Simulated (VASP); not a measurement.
# LaMg (Pm-3m) in VASP: further runs

Aim: see how the results for LaMg move with the level of theory and the settings. Levels: r2SCAN, LDA. Tasks: electric field gradients.

Everything below comes from runs of VASP 6.6.1. Logs are shortened: lines on timing, memory, paths and dates and some standing lists are left out, and cuts for length are marked.

### 1 The structure

The structure is cubic, space group Pm-3m (No. 221). Conventional cell: a = 3.965 Å, b = 3.965 Å, c = 3.965 Å, α = 90.00°, β = 90.00°, γ = 90.00°. Around La (site symmetry m-3m) lie 8 Mg at 3.43 Å. Around Mg (site symmetry m-3m) lie 8 La at 3.43 Å.

### 2 Electric field gradients, r2SCAN

POSCAR

```
LaMg
1.0
    3.9650000000      0.0000000000      0.0000000000
    0.0000000000      3.9650000000      0.0000000000
    0.0000000000      0.0000000000      3.9650000000
La Mg
1 1
Direct
    0.5000000000      0.5000000000      0.5000000000
    0.0000000000      0.0000000000      0.0000000000
```

INCAR.step1

```
  ALGO = Normal
  EDIFF = 1E-4
  ENCUT = 520
  GGA = PE
  ISMEAR = -1
  LASPH = True
  LCHARG = False
  LREAL = False
  LWAVE = True
  NBANDS = 14
  NELM = 100
  PREC = Accurate
  SIGMA = 0.08
```

INCAR.step2

```
  ALGO = Normal
  EDIFF = 1E-8
  ENCUT = 520
  ISIF = 2
  ISMEAR = -1
  ISTART = 1
  LASPH = True
  LCHARG = False
  LEFG = True
  LMIXTAU = True
  LREAL = False
  LWAVE = False
  METAGGA = R2SCAN
  NBANDS = 14
  NELM = 100
  PREC = Accurate
  SIGMA = 0.08
```

KPOINTS

```
k-points
0
Gamma
  10 10 10
```

Potentials or basis: VASP PAW PBE potentials, release 64 (La, Mg).

Launch:

```
$ cat potpaw_PBE.64/La/POTCAR potpaw_PBE.64/Mg/POTCAR > POTCAR
$ cp INCAR.step1 INCAR
$ mpirun -np 1 vasp_std > vasp.out
$ cp INCAR.step2 INCAR
$ mpirun -np 1 vasp_std > vasp.out
```

OUTCAR:

```text
EDIFF = 1E-8
   ENCUT = 520
   ISIF = 2
   ISMEAR = -1
   ISTART = 1
   LASPH = True
   LREAL = False
   METAGGA = R2SCAN
   NELM = 100
   PREC = Accurate

 ion  position               nearest neighbor table
   1  0.500  0.500  0.500-   2 3.43   2 3.43   2 3.43   2 3.43   2 3.43   2 3.43   2 3.43   2 3.43

   2  0.000  0.000  0.000-   1 3.43   1 3.43   1 3.43   1 3.43   1 3.43   1 3.43   1 3.43   1 3.43

  LATTYP: Found a simple cubic cell.
 ALAT       =     3.9650000000

  Lattice vectors:

 A1 = (   3.9650000000,   0.0000000000,   0.0000000000)
 A2 = (   0.0000000000,   3.9650000000,   0.0000000000)
 A3 = (   0.0000000000,   0.0000000000,   3.9650000000)

Analysis of symmetry for initial positions (statically):
=====================================================================
 Subroutine PRICEL returns:
 Original cell was already a primitive cell.

 Routine SETGRP: Setting up the symmetry group for a
 simple cubic supercell.

 Subroutine GETGRP returns: Found 48 space group operations
 (whereof 48 operations were pure point group operations)
 out of a pool of 48 trial point group operations.

The static configuration has the point symmetry O_h .

Analysis of symmetry for dynamics (positions and initial velocities):
=====================================================================
 Subroutine PRICEL returns:
 Original cell was already a primitive cell.

 Routine SETGRP: Setting up the symmetry group for a
 simple cubic supercell.

 Subroutine GETGRP returns: Found 48 space group operations
 (whereof 48 operations were pure point group operations)
 out of a pool of 48 trial point group operations.

The dynamic configuration has the point symmetry O_h .

 Subroutine INISYM returns: Found 48 space group operations
 (whereof 48 operations are pure point group operations),
 and found     1 'primitive' translations

----------------------------------------------------------------------------------------

                                     Primitive cell

  volume of cell :      62.3347

  direct lattice vectors                    reciprocal lattice vectors
     3.965000000  0.000000000  0.000000000     0.252206810  0.000000000  0.000000000
     0.000000000  3.965000000  0.000000000     0.000000000  0.252206810  0.000000000
     0.000000000  0.000000000  3.965000000     0.000000000  0.000000000  0.252206810

  length of vectors
[... 137 lines left out ...]

 k-point     1 :       0.0000    0.0000    0.0000
  band No.  band energies     occupation
      1     -28.6028      2.00000
      2     -11.6482      2.00000
      3     -11.6482      2.00000
      4     -11.6482      2.00000
      5       0.4514      2.00000
      6       4.9955      1.99729
      7       4.9955      1.99729
      8       7.4818      0.00000
      9       7.4818      0.00000
     10       7.4818      0.00000
     11       7.5929      0.00000
     12       7.5929      0.00000
     13       7.5929      0.00000
     14       7.8094      0.00000
[... 377 lines left out ...]
      1     -28.5715      2.00000
      2     -11.9783      2.00000
      3     -11.6633      2.00000
      4     -11.6569      2.00000
      5       1.8275      2.00000
      6       4.8681      1.99945
      7       5.5621      0.76431
      8       6.8120      0.00000
      9       7.0115      0.00000
     10       7.4339      0.00000
     11       7.5855      0.00000
     12       7.5931      0.00000
     13       7.6273      0.00000
     14       7.7353      0.00000

 [... further k-points ...]

------------------------ aborting loop because EDIFF is reached ----------------------------------------

  FORCE on cell =-STRESS in cart. coord.  units (eV):
  Direction    XX          YY          ZZ          XY          YZ          ZX
  --------------------------------------------------------------------------------------
  -------------------------------------------------------------------------------------
  Total        0.1208858      0.1208858      0.1208858      0.0000000     -0.0000000      0.0000000
  in kB        3.1071077      3.1071077      3.1071077      0.0000000     -0.0000000      0.0000000
  external PRESSURE =       3.1071077 kB  Pullay stress =       0.0000000 kB

 VOLUME and BASIS-vectors are now :
 -----------------------------------------------------------------------------
  energy-cutoff  :      520.00
  volume of cell :       62.33
      direct lattice vectors                 reciprocal lattice vectors
     3.965000000  0.000000000  0.000000000     0.252206810  0.000000000  0.000000000
     0.000000000  3.965000000  0.000000000     0.000000000  0.252206810  0.000000000
     0.000000000  0.000000000  3.965000000     0.000000000  0.000000000  0.252206810

 POSITION                                       TOTAL-FORCE (eV/Angst)
 -----------------------------------------------------------------------------------
      1.98250      1.98250      1.98250         0.000000      0.000000      0.000000
      0.00000      0.00000      0.00000         0.000000      0.000000      0.000000
 -----------------------------------------------------------------------------------
    total drift:                                0.000000      0.000000     -0.000000

  FREE ENERGIE OF THE ION-ELECTRON SYSTEM (eV)
  ---------------------------------------------------
  free  energy   TOTEN  =       -34.1709064667 eV

  energy  without entropy=      -34.1278728115  energy(sigma->0) =      -34.14938964

 Electric field gradients (V/A^2)
---------------------------------------------------------------------
 ion       V_xx      V_yy      V_zz      V_xy      V_xz      V_yz
---------------------------------------------------------------------
   1      -0.000     0.000     0.000    -0.000    -0.000    -0.000
   2       0.000    -0.000    -0.000     0.000    -0.000    -0.000
---------------------------------------------------------------------

 Electric field gradients after diagonalization (V/A^2)
 (convention: |V_zz| > |V_xx| > |V_yy|)
----------------------------------------------------------------------
 ion       V_xx      V_yy      V_zz     asymmetry (V_yy - V_xx)/ V_zz
----------------------------------------------------------------------
   1      -0.000     0.000     0.000       0.386
   2       0.000    -0.000    -0.000       0.441
----------------------------------------------------------------------

           NMR quadrupolar parameters

 Cq : quadrupolar parameter    Cq=e*Q*V_zz/h
 eta: asymmetry parameters     (V_yy - V_xx)/ V_zz
 Q  : nuclear electric quadrupole moment in mb (millibarn)
----------------------------------------------------------------------
 ion       Cq(MHz)       eta       Q (mb)
----------------------------------------------------------------------
   1       0.000       0.386       1.000
   2      -0.000       0.441       1.000
----------------------------------------------------------------------
```

OUTCAR.step1:

```text
EDIFF = 1E-4
   ENCUT = 520
   GGA = PE
   ISMEAR = -1
   LASPH = True
[... 631 lines left out ...]
      1.98250      1.98250      1.98250         0.000000      0.000000      0.000000
      0.00000      0.00000      0.00000         0.000000      0.000000      0.000000
 -----------------------------------------------------------------------------------
    total drift:                                0.000000      0.000000     -0.000000

  FREE ENERGIE OF THE ION-ELECTRON SYSTEM (eV)
  ---------------------------------------------------
  free  energy   TOTEN  =        -6.6562942700 eV

  energy  without entropy=       -6.6133053078  energy(sigma->0) =       -6.63479979
```

OSZICAR.step1:

```text
N       E                     dE             d eps       ncg     rms          rms(c)
DAV:   1     0.116802977606E+03    0.11680E+03   -0.46545E+03  1568   0.105E+03
DAV:   2     0.357649975006E+01   -0.11323E+03   -0.10756E+03  2068   0.176E+02
DAV:   3    -0.594157610441E+01   -0.95181E+01   -0.92015E+01  2152   0.830E+01
DAV:   4    -0.668424993822E+01   -0.74267E+00   -0.72938E+00  2870   0.161E+01
DAV:   5    -0.670497550946E+01   -0.20726E-01   -0.20613E-01  2250   0.269E+00    0.218E+00
DAV:   6    -0.666103751912E+01    0.43938E-01   -0.82985E-02  2948   0.183E+00    0.136E+00
DAV:   7    -0.665280526724E+01    0.82323E-02   -0.78641E-02  2570   0.169E+00    0.392E-01
DAV:   8    -0.665609548475E+01   -0.32902E-02   -0.15182E-02  2870   0.873E-01    0.172E-01
DAV:   9    -0.665644346401E+01   -0.34798E-03   -0.23611E-03  2984   0.415E-01    0.591E-02
DAV:  10    -0.665629266452E+01    0.15080E-03   -0.55251E-04  2926   0.222E-01    0.242E-02
DAV:  11    -0.665629427001E+01   -0.16055E-05   -0.15943E-05  1538   0.377E-02
   1 F= -.66562943E+01 E0= -.66347998E+01  d E =-.429890E-01
```

Run time: 4.1 min. Hardware: 1 thread of AMD EPYC 7R43 (Zen 3), shared host; peak memory 0.19 GiB.

What came out:

```
Free energy            : -34.1709 eV
Pressure               : 0.3 GPa
Band gap on the k mesh : none (metal or under the smearing width)
```

Levels at points of the mesh, in eV from the Fermi level:
```csv
k point,band 4,band 5,band 6,band 7,band 8,band 9,band 10,band 11
"(0.00, 0.00, 0.00)",-17.17,-5.07,-0.53,-0.53,1.96,1.96,1.96,2.07
"(0.50, 0.00, 0.00)",-17.12,-2.41,-2.21,0.33,1.37,1.37,1.65,1.98
"(0.50, 0.50, 0.00)",-17.07,-3.02,-0.03,0.48,0.48,1.99,2.03,2.03
"(0.50, 0.50, 0.50)",-17.53,-1.68,-1.68,-1.68,0.49,2.08,2.08,2.08
```

Electric field gradients, principal values (V/Å²):
| atom | Vxx | Vyy | Vzz |
| --- | --- | --- | --- |
| 1 La | 0.000 | 0.000 | 0.000 |
| 2 Mg | 0.000 | 0.000 | 0.000 |

Caveat: the PAW data sets were made with another functional, which shifts forces and pressure a little.

### 3 Electric field gradients, LDA (functional lda, volume scaled by 1.04, PAW files)

INCAR

```
SYSTEM = LaMg
PREC = Accurate
ENCUT = 520
EDIFF = 1E-8
ISMEAR = -1
SIGMA = 0.08
LREAL = .False.
LASPH = .True.
NELM = 100
ALGO = Normal
ISIF = 2
LWAVE = .False.
LCHARG = .False.
GGA = CA
LEFG = .True.
NBANDS = 14
```

KPOINTS

```
Automatic mesh
0
Gamma
  10 10 10
  0 0 0
```

POSCAR

```
LaMg
1.0
    4.0171770362      0.0000000000      0.0000000000
    0.0000000000      4.0171770362      0.0000000000
    0.0000000000      0.0000000000      4.0171770362
La Mg
1 1
Direct
    0.5000000000      0.5000000000      0.5000000000
    0.0000000000      0.0000000000      0.0000000000
```

Potentials or basis: VASP PAW LDA potentials, release 64 (La, Mg).

Launch:

```
$ cat potpaw_LDA.64/La/POTCAR potpaw_LDA.64/Mg/POTCAR > POTCAR
$ mpirun -np 1 vasp_std > vasp.out
```

OUTCAR:

```text
SYSTEM = LaMg
   PREC = Accurate
   ENCUT = 520
   EDIFF = 1E-8
   ISMEAR = -1
   LREAL = .False.
   LASPH = .True.
   NELM = 100
   ISIF = 2
   GGA = CA

 ion  position               nearest neighbor table
   1  0.500  0.500  0.500-   2 3.48   2 3.48   2 3.48   2 3.48   2 3.48   2 3.48   2 3.48   2 3.48

   2  0.000  0.000  0.000-   1 3.48   1 3.48   1 3.48   1 3.48   1 3.48   1 3.48   1 3.48   1 3.48

  LATTYP: Found a simple cubic cell.
 ALAT       =     4.0171770362

  Lattice vectors:

 A1 = (   4.0171770362,   0.0000000000,   0.0000000000)
[... 623 lines left out ...]
  free  energy   TOTEN  =        -7.5311739953 eV

  energy  without entropy=       -7.4847654914  energy(sigma->0) =       -7.50796974

 Electric field gradients (V/A^2)
---------------------------------------------------------------------
 ion       V_xx      V_yy      V_zz      V_xy      V_xz      V_yz
---------------------------------------------------------------------
   1      -0.000    -0.000     0.000    -0.000    -0.000    -0.000
   2      -0.000    -0.000     0.000     0.000     0.000    -0.000
---------------------------------------------------------------------

 Electric field gradients after diagonalization (V/A^2)
 (convention: |V_zz| > |V_xx| > |V_yy|)
----------------------------------------------------------------------
 ion       V_xx      V_yy      V_zz     asymmetry (V_yy - V_xx)/ V_zz
----------------------------------------------------------------------
   1       0.000    -0.000    -0.000       1.448
   2      -0.000    -0.000     0.000       0.574
----------------------------------------------------------------------

           NMR quadrupolar parameters

 Cq : quadrupolar parameter    Cq=e*Q*V_zz/h
 eta: asymmetry parameters     (V_yy - V_xx)/ V_zz
 Q  : nuclear electric quadrupole moment in mb (millibarn)
----------------------------------------------------------------------
 ion       Cq(MHz)       eta       Q (mb)
----------------------------------------------------------------------
   1      -0.000       1.448       1.000
   2       0.000       0.574       1.000
----------------------------------------------------------------------
```

It took 35 s on 1 thread of AMD EPYC 7R43 (Zen 3), shared host; peak memory 0.17 GiB.

What came out:

| Quantity | Value |
| --- | --- |
| Free energy | -7.5312 eV |
| Pressure | -4.0 GPa |
| Band gap on the k mesh | none (metal or under the smearing width) |

Levels at points of the mesh, in eV from the Fermi level:
```tsv
k point	band 5	band 6	band 7	band 8	band 9	band 10
(0.00, 0.00, 0.00)	-4.72	-0.51	-0.51	1.37	1.37	1.37
(0.50, 0.00, 0.00)	-2.25	-2.10	0.21	1.15	1.22	1.22
(0.50, 0.50, 0.00)	-2.79	-0.16	0.47	0.47	1.35	1.39
(0.50, 0.50, 0.50)	-1.44	-1.44	-1.44	0.11	1.43	1.43
```

Electric field gradients, principal values (V/Å²):
```
atom    Vxx    Vyy    Vzz
1 La  0.000  0.000  0.000
2 Mg  0.000  0.000  0.000
```
